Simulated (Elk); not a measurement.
# Eigenvalues along a path: HgPt

```
cell (Å)
  2.9710 0.0000 0.0000
  0.0000 2.9710 0.0000
  0.0000 0.0000 3.8250
atom  nuclear charge  fractional position
  1  80.00  0.0000 0.0000 0.0000
  2  78.00  0.5000 0.5000 0.5000
```

The cell is entry 1523215 of the Crystallography Open Database, unrelaxed.

Computed with Elk 11.2.3 (with local patches); functional PBE, scalar-relativistic. Settings: a Γ-centred 11×11×8 k mesh, Fermi–Dirac smearing of 0.054 eV, R·Kmax = 7.5, lmax = 8, sphere radii Hg 2.55, Pt 2.55 bohr, no spin polarisation. Methods: all-electron APW+lo with Dirac cores.

Spin–orbit coupling is left out of the bands (the Dirac cores keep it), which matters for the heavy atoms. Elk's basis wasn't converged run by run.

Path points, in fractions of the reciprocal vectors: Γ (0.000, 0.000, 0.000), X (0.000, 0.500, 0.000), M (0.500, 0.500, 0.000), Z (0.000, 0.000, 0.500), R (0.000, 0.500, 0.500), A (0.500, 0.500, 0.500). Levels in eV from the Fermi level; bands 14 to 27, counted from the lowest band of the run. The gap is zero.

```
# k(1/Å) point b14 b15 b16 b17 b18 b19 b20 b21 b22 b23 b24 b25 b26 b27
0.000 Γ -10.68 -8.83 -8.63 -7.11 -7.11 -6.47 -3.96 -3.05 -1.18 -1.18 -0.93 1.55 6.80 8.39
0.176 - -10.52 -8.77 -8.56 -7.17 -7.09 -6.52 -3.90 -3.04 -1.61 -1.22 -1.06 2.16 6.09 8.41
0.352 - -10.08 -8.61 -8.32 -7.30 -7.01 -6.65 -3.79 -2.95 -2.38 -1.38 -1.32 3.45 4.55 8.34
0.529 - -9.44 -8.37 -7.90 -7.49 -6.91 -6.82 -3.79 -3.09 -2.71 -1.78 -1.46 2.87 5.03 8.21
0.705 - -8.83 -8.03 -7.67 -7.33 -6.99 -6.80 -3.89 -3.62 -2.60 -2.13 -1.62 1.52 6.78 8.16
0.881 - -8.52 -7.80 -7.65 -7.11 -6.72 -6.55 -3.97 -3.95 -3.03 -2.37 -1.73 0.88 8.41 8.62
1.057 X -8.44 -7.85 -7.51 -7.15 -6.70 -6.04 -4.07 -3.93 -3.54 -2.45 -1.78 0.79 8.83 9.92
1.234 - -8.28 -7.89 -7.54 -7.44 -6.88 -5.67 -3.83 -3.73 -3.66 -2.26 -1.75 0.80 8.84 9.77
1.410 - -8.00 -7.95 -7.83 -7.64 -7.30 -4.90 -3.88 -3.27 -3.22 -1.84 -1.71 0.81 8.73 9.23
1.586 - -8.42 -8.13 -7.81 -7.74 -7.14 -4.02 -3.89 -2.64 -2.57 -1.66 -1.38 0.82 7.95 8.23
1.762 - -8.79 -8.27 -8.10 -7.96 -6.41 -4.04 -2.72 -2.08 -1.89 -1.60 -0.90 0.75 6.32 6.94
1.939 - -9.03 -8.37 -8.33 -8.07 -5.85 -3.93 -1.77 -1.68 -1.56 -1.10 -0.44 0.51 4.78 5.79
2.115 M -9.10 -8.40 -8.40 -8.10 -5.65 -3.84 -1.53 -1.53 -1.50 -0.20 -0.20 -0.03 4.11 5.30
2.291 - -9.03 -8.37 -8.34 -8.07 -5.85 -3.97 -1.77 -1.70 -1.53 -0.88 -0.82 0.80 4.44 6.02
2.467 - -8.81 -8.25 -8.13 -7.97 -6.30 -4.52 -2.49 -2.10 -1.53 -1.51 -1.49 1.92 4.41 8.20
2.643 - -8.55 -8.06 -7.90 -7.82 -6.88 -5.62 -2.79 -2.57 -2.15 -1.97 -1.48 3.18 4.29 8.25
2.819 - -8.48 -7.90 -7.84 -7.48 -7.47 -6.65 -2.91 -2.70 -2.68 -2.37 -1.44 4.29 4.51 6.96
2.994 - -9.00 -8.02 -7.98 -7.59 -7.21 -6.93 -3.18 -2.96 -2.75 -2.19 -1.37 4.51 5.54 5.82
3.170 - -9.75 -8.39 -8.26 -7.37 -7.08 -6.77 -3.55 -2.95 -2.63 -1.68 -1.30 4.08 5.00 6.97
3.346 - -10.33 -8.68 -8.49 -7.22 -7.09 -6.58 -3.81 -3.03 -1.98 -1.23 -1.22 2.73 5.77 7.85
3.522 - -10.64 -8.81 -8.62 -7.13 -7.11 -6.48 -3.94 -3.05 -1.31 -1.19 -0.96 1.72 6.62 8.33
3.610 Γ -10.68 -8.83 -8.63 -7.11 -7.11 -6.47 -3.96 -3.05 -1.18 -1.18 -0.93 1.55 6.80 8.39
3.692 - -10.64 -8.83 -8.62 -7.11 -7.11 -6.46 -3.97 -3.07 -1.21 -1.21 -0.93 1.32 7.10 8.47
3.857 - -10.39 -8.78 -8.52 -7.06 -7.06 -6.45 -4.06 -3.26 -1.43 -1.43 -0.96 0.02 8.92 9.05
4.021 - -9.93 -8.72 -8.30 -7.00 -7.00 -6.43 -4.21 -3.79 -1.77 -1.77 -1.31 -1.02 10.12 10.12
4.185 - -9.38 -8.64 -7.93 -6.94 -6.94 -6.41 -4.79 -4.36 -2.08 -2.08 -2.08 -1.08 11.53 11.53
4.349 - -9.01 -8.59 -7.31 -6.89 -6.89 -6.39 -5.94 -4.46 -2.37 -2.26 -2.26 -1.11 13.13 13.13
4.432 Z -8.96 -8.59 -7.08 -6.89 -6.89 -6.39 -6.24 -4.47 -2.40 -2.28 -2.28 -1.11 13.75 13.75
4.513 - -8.93 -8.57 -7.22 -6.89 -6.73 -6.41 -6.25 -4.44 -2.38 -2.27 -2.26 -1.12 12.91 13.72
4.676 - -8.81 -8.41 -7.63 -6.92 -6.55 -6.31 -6.20 -4.23 -2.25 -2.18 -2.12 -1.18 10.65 11.60
4.838 - -8.76 -8.04 -7.93 -6.96 -6.78 -6.38 -5.49 -3.89 -2.03 -2.01 -1.88 -1.28 8.42 9.42
5.001 - -8.76 -8.40 -7.29 -7.03 -7.02 -6.35 -4.67 -3.46 -1.89 -1.69 -1.62 -1.38 6.33 7.34
5.164 - -8.79 -8.68 -7.25 -7.08 -6.95 -5.83 -3.97 -2.79 -1.80 -1.49 -1.39 -1.36 4.51 5.43
5.326 - -8.86 -8.81 -7.39 -7.12 -6.90 -5.02 -3.64 -1.84 -1.84 -1.54 -1.24 -1.11 3.20 3.86
5.489 R -8.92 -8.82 -7.44 -7.13 -6.90 -4.61 -3.55 -1.91 -1.57 -1.26 -1.19 -1.07 2.71 3.15
5.665 - -8.85 -8.66 -7.52 -7.19 -6.87 -4.60 -3.40 -2.49 -2.47 -1.09 -0.45 -0.21 2.64 3.14
5.841 - -8.67 -8.21 -7.73 -7.34 -6.80 -4.57 -3.35 -3.18 -2.97 -1.11 0.71 1.10 2.45 3.13
6.018 - -8.42 -8.01 -7.54 -7.52 -6.69 -4.52 -4.07 -3.74 -2.35 -1.09 2.03 2.19 2.50 3.19
6.194 - -8.26 -8.17 -7.74 -6.73 -6.57 -4.59 -4.49 -4.16 -1.84 -0.83 1.94 3.45 3.47 3.94
6.370 - -8.44 -8.00 -7.88 -6.53 -5.97 -4.91 -4.49 -4.42 -1.72 -0.28 1.77 4.12 4.98 5.28
6.546 A -8.50 -7.93 -7.93 -6.50 -5.66 -5.01 -4.51 -4.51 -1.71 -0.04 1.72 5.09 5.97 5.97
6.722 - -8.44 -7.97 -7.91 -6.53 -5.93 -4.91 -4.70 -4.27 -1.71 -0.28 1.75 3.78 5.29 6.25
6.898 - -8.26 -8.04 -7.84 -6.61 -6.45 -5.19 -4.65 -3.83 -1.76 -0.88 1.61 2.10 4.79 6.76
7.074 - -8.11 -7.99 -7.73 -6.99 -6.73 -5.83 -4.35 -3.41 -1.92 -1.64 0.70 1.04 5.20 7.54
7.250 - -8.13 -7.68 -7.59 -7.49 -7.05 -6.30 -4.29 -3.04 -2.41 -2.16 -0.27 0.25 6.23 8.14
7.426 - -8.05 -7.91 -7.74 -7.41 -7.22 -6.41 -4.71 -3.11 -2.74 -2.19 -0.86 -0.56 7.60 9.04
7.602 - -8.29 -8.24 -7.87 -7.21 -6.89 -6.37 -5.41 -3.71 -2.51 -2.14 -1.29 -1.15 9.20 10.29
7.778 - -8.71 -8.46 -7.60 -7.03 -6.59 -6.31 -6.11 -4.18 -2.37 -2.25 -1.89 -1.18 11.01 11.90
7.954 - -8.93 -8.57 -7.23 -6.90 -6.71 -6.41 -6.25 -4.44 -2.38 -2.29 -2.24 -1.12 12.96 13.48
8.042 Z -8.96 -8.59 -7.08 -6.89 -6.89 -6.39 -6.24 -4.47 -2.40 -2.28 -2.28 -1.11 13.75 13.75
```

Cost: the Elk run behind this (2 atoms in its input) took 76 s (wall time) on one thread of Arm Neoverse N1. The command was `OMP_NUM_THREADS=1 elk`. The host was shared with other jobs, which can slow a run.
